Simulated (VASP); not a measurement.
# InCl (Cmcm) in VASP: electric field gradients with r2SCAN

Aim: the electric field gradients of InCl with r2SCAN.

All numbers are computed with VASP 6.6.1; they aren't measurements. Logs are shortened: lines on timing, memory, paths and dates and some standing lists are left out, and cuts for length are marked.

**1. The structure**

The structure is orthorhombic, space group Cmcm (No. 63). Conventional cell: a = 4.327 Å, b = 12.215 Å, c = 4.434 Å, α = 90.00°, β = 90.00°, γ = 90.00°. Around In (site symmetry m2m) lie 5 Cl at 2.82 to 3.16 Å. Around Cl (site symmetry m2m) lie 5 In at 2.82 to 3.16 Å.

The cell comes from a database or a generator and needn't be the stable form of this composition.

**2. Electric field gradients, r2SCAN**

Contents of POSCAR:

```
InCl
1.0
    2.1634359869     -6.1076366535      0.0000000000
    2.1634359869      6.1076366535      0.0000000000
    0.0000000000      0.0000000000      4.4336964700
In Cl
2 2
Direct
    0.3903012600      0.6096987400      0.7500000000
    0.6096987400      0.3903012600      0.2500000000
    0.8404269000      0.1595731000      0.2500000000
    0.1595731000      0.8404269000      0.7500000000
```

Contents of INCAR.step1:

```
SYSTEM = InCl
ALGO = Normal
EDIFF = 1E-4
ENCUT = 520
GGA = PE
ISMEAR = -1
LASPH = .True.
LCHARG = .False.
LREAL = .False.
LWAVE = .True.
NBANDS = 28
NELM = 100
PREC = Accurate
SIGMA = 0.03
```

Contents of INCAR.step2:

```
SYSTEM = InCl
ALGO = Normal
EDIFF = 1E-8
ENCUT = 520
ISIF = 2
ISMEAR = -1
ISTART = 1
LASPH = .True.
LCHARG = .False.
LEFG = .True.
LMIXTAU = .True.
LREAL = .False.
LWAVE = .False.
METAGGA = R2SCAN
NBANDS = 28
NELM = 100
PREC = Accurate
SIGMA = 0.03
```

Contents of KPOINTS:

```
k-points
0
Gamma
  6 6 6
  0 0 0
```

Potentials or basis: VASP PAW PBE potentials, release 64 (In_d, Cl).

Run with:

```sh
cat potpaw_PBE.64/In_d/POTCAR potpaw_PBE.64/Cl/POTCAR > POTCAR
cp INCAR.step1 INCAR
mpirun -np 1 vasp_std > vasp.out
cp INCAR.step2 INCAR
mpirun -np 1 vasp_std > vasp.out
```

OUTCAR:

```text
SYSTEM = InCl
   EDIFF = 1E-8
   ENCUT = 520
   ISIF = 2
   ISMEAR = -1
   ISTART = 1
   LASPH = .True.
   LREAL = .False.
   METAGGA = R2SCAN
   NELM = 100
   PREC = Accurate

 ion  position               nearest neighbor table
   1  0.390  0.610  0.750-   4 2.82   3 3.16   3 3.16   3 3.16   3 3.16   2 3.48   2 3.48
   2  0.610  0.390  0.250-   3 2.82   4 3.16   4 3.16   4 3.16   4 3.16   1 3.48   1 3.48
   3  0.840  0.160  0.250-   2 2.82   1 3.16   1 3.16   1 3.16   1 3.16
   4  0.160  0.840  0.750-   1 2.82   2 3.16   2 3.16   2 3.16   2 3.16

  LATTYP: Found a base centered orthorhombic cell.
 ALAT       =     4.3268719738
 B/A-ratio  =     2.8231187289
 C/A-ratio  =     1.0246886196

  Lattice vectors:

 A1 = (   2.1634359869,  -6.1076366535,   0.0000000000)
 A2 = (   2.1634359869,   6.1076366535,   0.0000000000)
 A3 = (   0.0000000000,   0.0000000000,   4.4336964700)

Analysis of symmetry for initial positions (statically):
=====================================================================
 Subroutine PRICEL returns:
 Original cell was already a primitive cell.

 Routine SETGRP: Setting up the symmetry group for a
 base centered orthorhombic supercell.

 Subroutine GETGRP returns: Found  8 space group operations
 (whereof  4 operations were pure point group operations)
 out of a pool of  8 trial point group operations.

The static configuration has the point symmetry C_2h.
 The point group associated with its full space group is D_2h.

Analysis of symmetry for dynamics (positions and initial velocities):
=====================================================================
 Subroutine PRICEL returns:
 Original cell was already a primitive cell.

 Routine SETGRP: Setting up the symmetry group for a
 base centered orthorhombic supercell.

 Subroutine GETGRP returns: Found  8 space group operations
 (whereof  4 operations were pure point group operations)
 out of a pool of  8 trial point group operations.

The dynamic configuration has the point symmetry C_2h.
 The point group associated with its full space group is D_2h.

 Subroutine INISYM returns: Found  8 space group operations
 (whereof  4 operations are pure point group operations),
 and found     1 'primitive' translations

----------------------------------------------------------------------------------------

                                     Primitive cell

  volume of cell :     117.1691

  direct lattice vectors                    reciprocal lattice vectors
     2.163435987 -6.107636654  0.000000000     0.231113841 -0.081864726  0.000000000
     2.163435987  6.107636654  0.000000000     0.231113841  0.081864726  0.000000000
     0.000000000  0.000000000  4.433696470     0.000000000  0.000000000  0.225545435

  length of vectors
     6.479481519  6.479481519  4.433696470     0.245184503  0.245184503  0.225545435

  position of ions in fractional coordinates (direct lattice)
     0.390301260  0.609698740  0.750000000
     0.609698740  0.390301260  0.250000000
     0.840426900  0.159573100  0.250000000
     0.159573100  0.840426900  0.750000000

  ion indices of the primitive-cell ions
   primitive index   ion index
                 1           1
                 2           2
                 3           3
                 4           4

----------------------------------------------------------------------------------------

 KPOINTS: k-points

Automatic generation of k-mesh.
 Grid dimensions read from file:
 generate k-points for:    6    6    6

 Generating k-lattice:

  Cartesian coordinates                     Fractional coordinates (reciprocal lattice)
     0.038518973 -0.013644121  0.000000000     0.166666667 -0.000000000  0.000000000
     0.038518973  0.013644121  0.000000000    -0.000000000  0.166666667  0.000000000
     0.000000000  0.000000000  0.037590906     0.000000000  0.000000000  0.166666667
[... 39 lines left out ...]
   k-points           NKPTS =     52   k-points in BZ     NKDIM =     52   number of bands    NBANDS=     28
   number of dos      NEDOS =    301   number of ions     NIONS =      4
   total plane-waves  NPLWV =  82944
   dimension x,y,z NGX =    48 NGY =   48 NGZ =   36
   dimension x,y,z NGXF=    96 NGYF=   96 NGZF=   72
   ions per type =               2   2
   NGX,Y,Z   is equivalent  to a cutoff of  12.32, 12.32, 13.50 a.u.
   NGXF,Y,Z  is equivalent  to a cutoff of  24.63, 24.63, 27.00 a.u.
 SYSTEM =  InCl
   PREC   = accura    normal or accurate (medium, high low for compatibility)
   ISTART =      1    job   : 0-new  1-cont  2-samecut
   ICHARG =      0    charge: 1-file 2-atom 10-const
   ISPIN  =      1    spin polarized calculation?
   LNONCOLLINEAR =      F non collinear calculations
   LSORBIT =      F    spin-orbit coupling
   LASPH  =      T    aspherical Exc in radial PAW
   ENCUT  =  520.0 eV  38.22 Ry    6.18 a.u.  12.05 12.05  8.24*2*pi/ulx,y,z
   NELM   =    100;   NELMIN=  2; NELMDL=  0     # of ELM steps
   EDIFF  = 0.1E-07   stopping-criterion for ELM
   LREAL  =      F    real-space projection
   EDIFFG = 0.1E-06   stopping-criterion for IOM
   NSW    =      0    number of steps for IOM
   IBRION =     -1    ionic relax: 0-MD 1-quasi-New 2-CG
   NFREE  =      0    steps in history (QN), initial steepest desc. (CG)
   ISIF   =      2    stress and relaxation
   ISYM   =      2    0-nonsym 1-usesym 2-fastsym
   POTIM  = 0.5000    time-step for ionic-motion
   TEBEG  =    0.0;   TEEND  =   0.0 temperature during run
   PSTRESS=    0.0 pullay stress
   NELECT =      40.0000    total number of electrons
   NUPDOWN=      -1.0000    fix difference up-down
   EMIN   =  10.00;   EMAX   =-10.00  energy-range for DOS
   EFERMI =   0.00;   METHOD = LEGACY
   ISMEAR =    -1;   SIGMA  =   0.03  broadening in eV -4-tet -1-fermi 0-gaus
   EFERMI_NEDOS =   21; number of points for ismear=-14 and -15
   IALGO  =     38    algorithm
   IMIX   =      4    mixing-type and parameters
     AMIX     =   0.40;   BMIX     =  1.00
     AMIX_MAG =   1.60;   BMIX_MAG =  1.00
  volume/ion in A,a.u.               =      29.29       197.67
  Fermi-wavevector in a.u.,A,eV,Ry     =   1.144170  2.162167 17.811716  1.309124
  Thomas-Fermi vector in A             =   2.280863
   LORBIT       =      0    0 simple, 1 ext, 2 COOP (PROOUT), +10 PAW based schemes
   METAGGA = R2SCAN    functional components
   LHFCALC =     F    Hartree Fock is set to
   AEXX    =    0.0000 exact exchange contribution
   IVDW    =     0    specifies the selected vdW correction
   LEPSILON=     F    determine dielectric tensor
   LRPA    =     F    only Hartree local field effects (RPA)
 non-spin polarized calculation
  energy-cutoff  :      520.00
  volume of cell :      117.17
 maximum number of plane-waves:      3178
   NGX = 25   NGY = 25   NGZ = 17

 number of electron      39.9999996 magnetization

 Free energy of the ion-electron system (eV)
  ---------------------------------------------------
  ext. energy  EPLUGINS =         0.00000000
  ---------------------------------------------------
  free energy    TOTEN  =       -61.08502324 eV

  energy without entropy =      -61.08502324  energy(sigma->0) =      -61.08502324

 E-fermi :   4.1415     XC(G=0):  -9.1805

 val. band max:        3.5178675591   @ k =   0.3333   0.1667   0.0000
 cond. band min:       4.8725092133   @ k =   0.5000   0.5000   0.3333
 fundamental gap:      1.3546416542
 Fermi energy:         4.1415470838

 k-point     1 :       0.0000    0.0000    0.0000
  band No.  band energies     occupation
      1     -12.6598      2.00000
      2     -12.3920      2.00000
      3     -11.0708      2.00000
      4     -11.0633      2.00000
      5     -11.0318      2.00000
      6     -11.0140      2.00000
[... 733 lines left out ...]
     27      10.7272      0.00000
     28      12.1916      0.00000

 [... further k-points ...]
[... 5 lines left out ...]
  --------------------------------------------------------------------------------------
  -------------------------------------------------------------------------------------
  Total       -0.0830955      0.0622242     -0.0178401      0.0000000     -0.0000000      0.0000000
  in kB       -1.1362522      0.8508574     -0.2439459      0.0000000     -0.0000000      0.0000000
  external PRESSURE =      -0.1764469 kB  Pullay stress =       0.0000000 kB

 VOLUME and BASIS-vectors are now :
 -----------------------------------------------------------------------------
  energy-cutoff  :      520.00
  volume of cell :      117.17
      direct lattice vectors                 reciprocal lattice vectors
     2.163435987 -6.107636654  0.000000000     0.231113841 -0.081864726  0.000000000
     2.163435987  6.107636654  0.000000000     0.231113841  0.081864726  0.000000000
     0.000000000  0.000000000  4.433696470     0.000000000  0.000000000  0.225545435

 POSITION                                       TOTAL-FORCE (eV/Angst)
 -----------------------------------------------------------------------------------
      2.16344      1.34000      3.32527         0.000000      0.024345     -0.000000
      2.16344     -1.34000      1.10842         0.000000     -0.024345      0.000000
      2.16344     -4.15841      1.10842         0.000000     -0.001836      0.000000
      2.16344      4.15841      3.32527         0.000000      0.001836     -0.000000
 -----------------------------------------------------------------------------------
    total drift:                                0.000000     -0.000000      0.000000

  FREE ENERGIE OF THE ION-ELECTRON SYSTEM (eV)
  ---------------------------------------------------
  free  energy   TOTEN  =       -61.0850232446 eV

  energy  without entropy=      -61.0850232445  energy(sigma->0) =      -61.08502324

 Electric field gradients (V/A^2)
---------------------------------------------------------------------
 ion       V_xx      V_yy      V_zz      V_xy      V_xz      V_yz
---------------------------------------------------------------------
   1      48.555   -66.146    17.591    -0.000     0.000    -0.000
   2      48.555   -66.146    17.591     0.000     0.000     0.000
   3      -6.754     8.795    -2.041     0.000    -0.000     0.000
   4      -6.754     8.795    -2.041     0.000     0.000    -0.000
---------------------------------------------------------------------

 Electric field gradients after diagonalization (V/A^2)
 (convention: |V_zz| > |V_xx| > |V_yy|)
----------------------------------------------------------------------
 ion       V_xx      V_yy      V_zz     asymmetry (V_yy - V_xx)/ V_zz
----------------------------------------------------------------------
   1      48.555    17.591   -66.146       0.468
   2      48.555    17.591   -66.146       0.468
   3      -6.754    -2.041     8.795       0.536
   4      -6.754    -2.041     8.795       0.536
----------------------------------------------------------------------

           NMR quadrupolar parameters

 Cq : quadrupolar parameter    Cq=e*Q*V_zz/h
 eta: asymmetry parameters     (V_yy - V_xx)/ V_zz
 Q  : nuclear electric quadrupole moment in mb (millibarn)
----------------------------------------------------------------------
 ion       Cq(MHz)       eta       Q (mb)
----------------------------------------------------------------------
   1      -0.160       0.468       1.000
   2      -0.160       0.468       1.000
   3       0.021       0.536       1.000
   4       0.021       0.536       1.000
----------------------------------------------------------------------
```

It took 27 min on 1 thread of AMD EPYC 7R43 (Zen 3), shared host; peak memory 0.34 GiB.

What came out:

| Item | Value |
| --- | --- |
| Free energy | -61.0850 eV |
| Pressure | 0.0 GPa |
| Largest force | 0.024 eV/Å |
| Band gap on the k mesh | 1.35 eV, indirect (least direct gap 1.63 eV) |

Forces in eV/Å, atoms in the order of the input:
```
In   0.000  0.024  0.000
In   0.000 -0.024  0.000
Cl   0.000 -0.002  0.000
Cl   0.000  0.002  0.000
```

Stress tensor (GPa, compression positive):
```
-0.11  0.00  0.00
 0.00  0.09  0.00
 0.00  0.00 -0.02
```

Electric field gradients, principal values (V/Å²):
| atom | Vxx | Vyy | Vzz |
| --- | --- | --- | --- |
| 1 In | 17.591 | 48.555 | -66.146 |
| 2 In | 17.591 | 48.555 | -66.146 |
| 3 Cl | -2.041 | -6.754 | 8.795 |
| 4 Cl | -2.041 | -6.754 | 8.795 |

Caveat: the PAW data sets were made with another functional, which shifts forces and pressure a little; spin-orbit coupling is left out, which moves the levels of the heavy elements. A k mesh can miss the band edges.
